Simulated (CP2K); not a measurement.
**ZrSe2 at PBE/DZVP: moving one setting at a time**

Aim: start from a run with usual settings and see what each changed setting does to the results.

The COD entry's cell or inner coordinates are ideal or old and differ from later refinements, so a difference from it is no clean test against experiment.

Method: PBE/DZVP, atoms fixed, no spin polarisation, in CP2K 2026.2.

## (1) The structure to begin with

Symmetry: P-3m1, No. 164, trigonal system. The conventional cell has a = 3.789 Å, b = 3.789 Å, c = 6.181 Å, α = 90.00°, β = 90.00°, γ = 120.00°. Zr (site symmetry -3m) has 6 Se at 2.69 Å in its first shell of neighbours. Se (site symmetry 3m) is surrounded by 3 Zr at 2.69 Å.

Structure file:

```cif
data_structure
_symmetry_space_group_name_H-M 'P 1'
_symmetry_Int_Tables_number 1
_cell_length_a 3.7894
_cell_length_b 3.7894
_cell_length_c 6.1807
_cell_angle_alpha 90.000
_cell_angle_beta 90.000
_cell_angle_gamma 120.000
_cell_volume 76.86
loop_
_atom_site_label
_atom_site_type_symbol
_atom_site_fract_x
_atom_site_fract_y
_atom_site_fract_z
_atom_site_occupancy
Zr1 Zr 0.00000 0.00000 0.00000 1
Se1 Se 0.33333 0.66667 0.25375 1
Se2 Se 0.66667 0.33333 0.74625 1
```

## (2) The reference run

A small atomic basis brings errors of its own in gap and pressure, and the grid adds noise to the pressure.

run.inp

```
&GLOBAL
 PROJECT run
 RUN_TYPE ENERGY_FORCE
 PRINT_LEVEL LOW
&END GLOBAL
&FORCE_EVAL
 METHOD QS
 STRESS_TENSOR ANALYTICAL
 &DFT
  BASIS_SET_FILE_NAME BASIS_MOLOPT
  POTENTIAL_FILE_NAME GTH_POTENTIALS
  &QS
   EXTRAPOLATION USE_GUESS
  &END QS
  &MGRID
   CUTOFF 350
   REL_CUTOFF 50
  &END MGRID
  &XC
   &XC_FUNCTIONAL PBE
   &END XC_FUNCTIONAL
  &END XC
  &KPOINTS
   SCHEME MONKHORST-PACK 5 5 3
   SYMMETRY F
   FULL_GRID F
  &END KPOINTS
  &SCF
   ADDED_MOS 9
   EPS_SCF 1e-6
   MAX_SCF 80
   &DIAGONALIZATION
   &END DIAGONALIZATION
   &MIXING
    METHOD BROYDEN_MIXING
    ALPHA 0.3
   &END MIXING
   &SMEAR
    METHOD FERMI_DIRAC
    ELECTRONIC_TEMPERATURE [K] 232
   &END SMEAR
   &PRINT
    &ITERATION_INFO
    &END ITERATION_INFO
   &END PRINT
  &END SCF
  &PRINT
   &BAND_STRUCTURE
    FILE_NAME bands.bs
    ADDED_MOS 6
    &KPOINT_SET
     UNITS B_VECTOR
     SPECIAL_POINT 0.00000000 0.00000000 0.00000000
     NPOINTS 0
    &END KPOINT_SET
    &KPOINT_SET
     UNITS B_VECTOR
     SPECIAL_POINT 0.50000000 0.00000000 0.00000000
     NPOINTS 0
    &END KPOINT_SET
    &KPOINT_SET
     UNITS B_VECTOR
     SPECIAL_POINT 0.33333333 0.33333333 0.00000000
     NPOINTS 0
    &END KPOINT_SET
    &KPOINT_SET
     UNITS B_VECTOR
     SPECIAL_POINT 0.00000000 0.00000000 0.50000000
     NPOINTS 0
    &END KPOINT_SET
    &KPOINT_SET
     UNITS B_VECTOR
     SPECIAL_POINT 0.50000000 0.00000000 0.50000000
     NPOINTS 0
    &END KPOINT_SET
    &KPOINT_SET
     UNITS B_VECTOR
     SPECIAL_POINT 0.33333333 0.33333333 0.50000000
     NPOINTS 0
    &END KPOINT_SET
    &KPOINT_SET
     UNITS B_VECTOR
     SPECIAL_POINT -0.04166700 0.00520800 0.00000000
     NPOINTS 0
    &END KPOINT_SET
    &KPOINT_SET
     UNITS B_VECTOR
     SPECIAL_POINT 0.00000000 0.50000000 0.50000000
     NPOINTS 0
    &END KPOINT_SET
   &END BAND_STRUCTURE
  &END PRINT
 &END DFT
 &SUBSYS
  &CELL
   A 3.78938550 0.00000000 0.00000000
   B -1.89469275 3.28170411 0.00000000
   C -0.00000000 -0.00000000 6.18067824
  &END CELL
  &COORD
   SCALED
   Zr -0.00000000 -0.00000000 0.00000000
   Se 0.33333333 0.66666667 0.25374533
   Se 0.66666667 0.33333333 0.74625467
  &END COORD
  &KIND Zr
   BASIS_SET DZVP-MOLOPT-SR-GTH
   POTENTIAL GTH-PBE
  &END KIND
  &KIND Se
   BASIS_SET DZVP-MOLOPT-SR-GTH
   POTENTIAL GTH-PBE
  &END KIND
 &END SUBSYS
 &PRINT
  &STRESS_TENSOR
  &END STRESS_TENSOR
  &FORCES
  &END FORCES
 &END PRINT
&END FORCE_EVAL
```

Command:

```
$ cp2k.psmp -i run.inp
```

The log of the run (excerpt; [...] marks lines left out):

```text
[...]
 CP2K| version string:                                       CP2K version 2026.2
[...]
                             - Atoms:                                          3
[...]
                             - Spherical basis functions:                     52
[...]
 Number of electrons:                                                         24
[...]
     1 NoMix/Diag. 0.30E+00    0.4     1.89466404       -66.3517727371 -6.64E+01
[...]
    11 Broy./Diag. 0.30E+00    0.6     0.00000034       -66.1285174457 -6.03E-05
  *** SCF run converged in    11 steps ***
[...]
  Overlap energy of the core charge distribution:               0.00000000001888
  Self energy of the core charge distribution:               -126.25418965999854
  Core Hamiltonian energy:                                     28.02166005111702
  Hartree energy:                                              42.21246700035640
  Exchange-correlation energy:                                -10.10845477005302
  Electronic entropic energy:                                  -0.00000006718966
  Fermi energy:                                                 0.21024854698881
  Total energy:                                               -66.12851744574814
  Total energy (extrapolated to T->0):                        -66.12851741215331
[...]
 ENERGY| Total FORCE_EVAL ( QS ) energy [hartree]            -66.128509324286739
 FORCES| Atomic forces [hartree/bohr]
 FORCES|   Atom     x               y               z               |f|
 FORCES|      1  1.24196153E-14  5.86050785E-08 -9.80374136E-08   1.14218605E-07
 FORCES|      2  7.91479838E-09 -4.46360984E-08  2.11241427E-03   2.11241427E-03
 FORCES|      3 -7.91485064E-09 -1.39944965E-08 -2.11231621E-03   2.11231621E-03
 FORCES| Sum    -3.98361579E-14 -2.55164178E-11  2.97889734E-11
 FORCES| Total atomic force                                       3.92233617E-11
 STRESS| Analytical stress tensor [bar]
 STRESS|                        x                   y                   z
 STRESS|      x        1.54569107105E+04   6.95866682836E-02   1.09728202303E-02
 STRESS|      y        6.95866682836E-02   1.54566920853E+04   5.91158766146E-02
 STRESS|      z        1.09728202303E-02   5.91158766146E-02   2.20185823817E+04
 STRESS| 1/3 Trace                                             1.76440617258E+04
 STRESS| Determinant                                           5.26051917473E+12
[...]
```

Wall time 8.8 s (2 threads of AMD EPYC 9R45 (Zen 5), shared host); peak memory 0.33 GiB.

Gap 0.29 eV; pressure 1.8 GPa.

## (3) Change: XC_FUNCTIONAL = BP

Changes to run.inp since step 2:

```diff
@@ -19,3 +19,3 @@
   &XC
-   &XC_FUNCTIONAL PBE
+   &XC_FUNCTIONAL BP
    &END XC_FUNCTIONAL
```

Command:

```
$ cp2k.psmp -i run.inp
```

The log of the run (excerpt; [...] marks lines left out):

```text
[...]
 CP2K| version string:                                       CP2K version 2026.2
[...]
                             - Atoms:                                          3
[...]
                             - Spherical basis functions:                     52
[...]
 Number of electrons:                                                         24
[...]
     1 NoMix/Diag. 0.30E+00    0.4     1.88996454       -66.4434031228 -6.64E+01
[...]
    16 Broy./Diag. 0.30E+00    0.6     0.00000025       -66.2204118820 -1.03E-07
  *** SCF run converged in    16 steps ***
[...]
  Overlap energy of the core charge distribution:               0.00000000001888
  Self energy of the core charge distribution:               -126.25418965999854
  Core Hamiltonian energy:                                     28.03901458189690
  Hartree energy:                                              42.20024512523957
  Exchange-correlation energy:                                -10.20548185323916
  Electronic entropic energy:                                  -0.00000007592440
  Fermi energy:                                                 0.20722566763014
  Total energy:                                               -66.22041188200672
  Total energy (extrapolated to T->0):                        -66.22041184404451
[...]
 ENERGY| Total FORCE_EVAL ( QS ) energy [hartree]            -66.220411852440890
 FORCES| Atomic forces [hartree/bohr]
 FORCES|   Atom     x               y               z               |f|
 FORCES|      1 -2.86452369E-10 -2.91820551E-05  1.26919988E-04   1.30231623E-04
 FORCES|      2  1.63604467E-08 -5.38936253E-08  2.26556564E-03   2.26556564E-03
 FORCES|      3 -1.63600170E-08 -1.36987228E-08 -2.26564967E-03   2.26564967E-03
 FORCES| Sum    -2.86022725E-10 -2.92496474E-05  1.26835955E-04
 FORCES| Total atomic force                                       1.30164901E-04
 STRESS| Analytical stress tensor [bar]
 STRESS|                        x                   y                   z
 STRESS|      x        2.10860431338E+04  -1.32443803885E-01   7.60451566047E-03
 STRESS|      y       -1.32443803885E-01   2.10855934504E+04   5.98425782375E-02
 STRESS|      z        7.60451566047E-03   5.98425782375E-02   2.31495974282E+04
 STRESS| 1/3 Trace                                             2.17737446708E+04
 STRESS| Determinant                                           1.02925826303E+13
[...]
```

Wall time 12 s (2 threads of AMD EPYC 9R45 (Zen 5), shared host); peak memory 0.33 GiB.

Totals of another method or basis aren't compared here.

## (4) Change: EPS_SCF = 1e-9

Changes to run.inp since step 3:

```diff
@@ -19,3 +19,3 @@
   &XC
-   &XC_FUNCTIONAL BP
+   &XC_FUNCTIONAL PBE
    &END XC_FUNCTIONAL
@@ -29,3 +29,3 @@
    ADDED_MOS 9
-   EPS_SCF 1e-6
+   EPS_SCF 1e-9
    MAX_SCF 80
```

Command:

```
$ cp2k.psmp -i run.inp
```

The log of the run (excerpt; [...] marks lines left out):

```text
[...]
 CP2K| version string:                                       CP2K version 2026.2
[...]
                             - Atoms:                                          3
[...]
                             - Spherical basis functions:                     52
[...]
 Number of electrons:                                                         24
[...]
     1 NoMix/Diag. 0.30E+00    0.4     1.89466404       -66.3517727371 -6.64E+01
[...]
    18 Broy./Diag. 0.30E+00    0.6     8.1151E-10       -66.1285093205  4.50E-10
  *** SCF run converged in    18 steps ***
[...]
  Overlap energy of the core charge distribution:               0.00000000001888
  Self energy of the core charge distribution:               -126.25418965999854
  Core Hamiltonian energy:                                     28.02166196682694
  Hartree energy:                                              42.21247224244702
  Exchange-correlation energy:                                -10.10845380257619
  Electronic entropic energy:                                  -0.00000006719171
  Fermi energy:                                                 0.21024853171560
  Total energy:                                               -66.12850932047360
  Total energy (extrapolated to T->0):                        -66.12850928687774
[...]
 ENERGY| Total FORCE_EVAL ( QS ) energy [hartree]            -66.128509324278554
 FORCES| Atomic forces [hartree/bohr]
 FORCES|   Atom     x               y               z               |f|
 FORCES|      1  6.13734253E-15  5.86053002E-08 -9.80370595E-08   1.14218415E-07
 FORCES|      2  7.91482590E-09 -4.46361775E-08  2.11236242E-03   2.11236242E-03
 FORCES|      3 -7.91487535E-09 -1.39946355E-08 -2.11226435E-03   2.11226435E-03
 FORCES| Sum    -4.33067924E-14 -2.55128224E-11  2.98033061E-11
 FORCES| Total atomic force                                       3.92319135E-11
 STRESS| Analytical stress tensor [bar]
 STRESS|                        x                   y                   z
 STRESS|      x        1.54568064657E+04   6.95866217845E-02   1.09729841463E-02
 STRESS|      y        6.95866217845E-02   1.54565878390E+04   5.91153645379E-02
 STRESS|      z        1.09729841463E-02   5.91153645379E-02   2.20183626587E+04
 STRESS| 1/3 Trace                                             1.76439189878E+04
 STRESS| Determinant                                           5.26039572385E+12
[...]
```

Wall time 13 s (2 threads of AMD EPYC 9R45 (Zen 5), shared host); peak memory 0.33 GiB.

Against the reference run the gap moves by 0.00 eV and the energy by 0.0 meV/atom.

## (5) Change: ALPHA = 0.6

Changes to run.inp since step 4:

```diff
@@ -29,3 +29,3 @@
    ADDED_MOS 9
-   EPS_SCF 1e-9
+   EPS_SCF 1e-6
    MAX_SCF 80
@@ -35,3 +35,3 @@
     METHOD BROYDEN_MIXING
-    ALPHA 0.3
+    ALPHA 0.6
    &END MIXING
```

Command:

```
$ cp2k.psmp -i run.inp
```

The log of the run (excerpt; [...] marks lines left out):

```text
[...]
 CP2K| version string:                                       CP2K version 2026.2
[...]
                             - Atoms:                                          3
[...]
                             - Spherical basis functions:                     52
[...]
 Number of electrons:                                                         24
[...]
     1 NoMix/Diag. 0.60E+00    0.4     1.89466404       -66.3517727371 -6.64E+01
[...]
     9 Broy./Diag. 0.60E+00    0.6     0.00000088       -66.1285094401 -8.30E-05
  *** SCF run converged in     9 steps ***
[...]
  Overlap energy of the core charge distribution:               0.00000000001888
  Self energy of the core charge distribution:               -126.25418965999854
  Core Hamiltonian energy:                                     28.02166267567005
  Hartree energy:                                              42.21247143158731
  Exchange-correlation energy:                                -10.10845382018131
  Electronic entropic energy:                                  -0.00000006719344
  Fermi energy:                                                 0.21024847879857
  Total energy:                                               -66.12850944009337
  Total energy (extrapolated to T->0):                        -66.12850940649665
[...]
 ENERGY| Total FORCE_EVAL ( QS ) energy [hartree]            -66.128509324283499
 FORCES| Atomic forces [hartree/bohr]
 FORCES|   Atom     x               y               z               |f|
 FORCES|      1  7.94224603E-15  5.86052460E-08 -9.80833971E-08   1.14258162E-07
 FORCES|      2  7.91481086E-09 -4.46346360E-08  2.11239194E-03   2.11239194E-03
 FORCES|      3 -7.91486183E-09 -1.39961213E-08 -2.11229382E-03   2.11229382E-03
 FORCES| Sum    -4.30252810E-14 -2.55113020E-11  2.97856037E-11
 FORCES| Total atomic force                                       3.92174779E-11
 STRESS| Analytical stress tensor [bar]
 STRESS|                        x                   y                   z
 STRESS|      x        1.54567524597E+04   6.95866719958E-02   1.09728851577E-02
 STRESS|      y        6.95866719958E-02   1.54565338400E+04   5.91210025310E-02
 STRESS|      z        1.09728851577E-02   5.91210025310E-02   2.20184940791E+04
 STRESS| 1/3 Trace                                             1.76439267930E+04
 STRESS| Determinant                                           5.26039036383E+12
[...]
```

It took 8.3 s on 2 threads of AMD EPYC 9R45 (Zen 5), shared host; peak memory 0.32 GiB.

Against the reference run the gap moves by 0.00 eV and the energy by 0.0 meV/atom.

(Continued in part 2 of 2.)
